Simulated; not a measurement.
HgI (started from an entry of an open crystallographic database), relaxed with r2SCAN+rVV10, was run under altered settings. All numbers are computed, without spin polarisation but where a row says otherwise.

```xyz
4
Lattice="-2.4450 2.4450 5.8764 2.4450 -2.4450 5.8764 2.4450 2.4450 -5.8764" Properties=species:S:1:pos:R:3 pbc="T T T"
Hg    0.0000    0.0000    1.3063
Hg    0.0000    0.0000   10.4464
I     0.0000    0.0000    4.0746
I     0.0000    0.0000    7.6781
```

The base run's other keys:
```yaml
kpoints:
  mp_grid: { grid: [4, 4, 4] }
hamiltonian:
  xc: hse06
scf:
  occupations: { method: fixed }
  n_extra_bands: 5
```

It takes 17 iterations with 2759 plane waves at 420 eV and 13 k points, and leaves a mean stress of +1.09 GPa. The gap over this mesh is 2.345 eV. It ran on 4 threads of Intel(R) Xeon(R) 6975P-C (Granite Rapids), on a shared host.

Outcomes, with energy and stress as changes against the base:
```csv
setting,outcome,ΔF (meV/atom),Δ mean stress (GPa),gap on the mesh (eV),iterations,wall time
"PBE hybrid, exx coeff 0.4, unscreened",converged,–,-0.6,3.921,20,25 s
"PBE hybrid, exx coeff 0.2, omega 0.3 1/Å",converged,–,+0.2,2.044,14,19 s
basis.ecutwfc: 200,"converged, warned",+9705,-0.7,2.199,18,8.5 s
```
A dash marks a value that wasn't obtained or can't be compared. Stress is positive in compression. The base took 23 s.

- PBE hybrid, exx coeff 0.4, unscreened. That is 40 % exact exchange, at all ranges, against HSE06's 25 % screened at 0.208 1/Å. The mean stress moves by -0.6 GPa and the gap on the mesh by +1.577 eV (to 3.921). Totals of different functionals aren't comparable.
- PBE hybrid, exx coeff 0.2, omega 0.3 1/Å. That is 20 % exact exchange, screened with ω = 0.3 1/Å, against HSE06's 25 % screened at 0.208 1/Å. The mean stress moves by +0.2 GPa and the gap on the mesh by -0.300 eV (to 2.044). Totals of different functionals aren't comparable.
- basis.ecutwfc: 200. 897 plane waves in place of 2759. The free energy moves by +9705 meV an atom, the mean stress by -0.7 GPa (single components by up to 2.1) and the gap on the mesh by -0.146 eV (to 2.199). The basis is too small: these are errors of the cutoff. Warned: cutoff below recommended.

Spin-orbit coupling is left out; in compounds of Pb, Bi, Tl or Hg it can lower a gap by up to about 1 eV, split its edges or invert the bands.

The program warns that its thresholds are loose for a hybrid's stress.
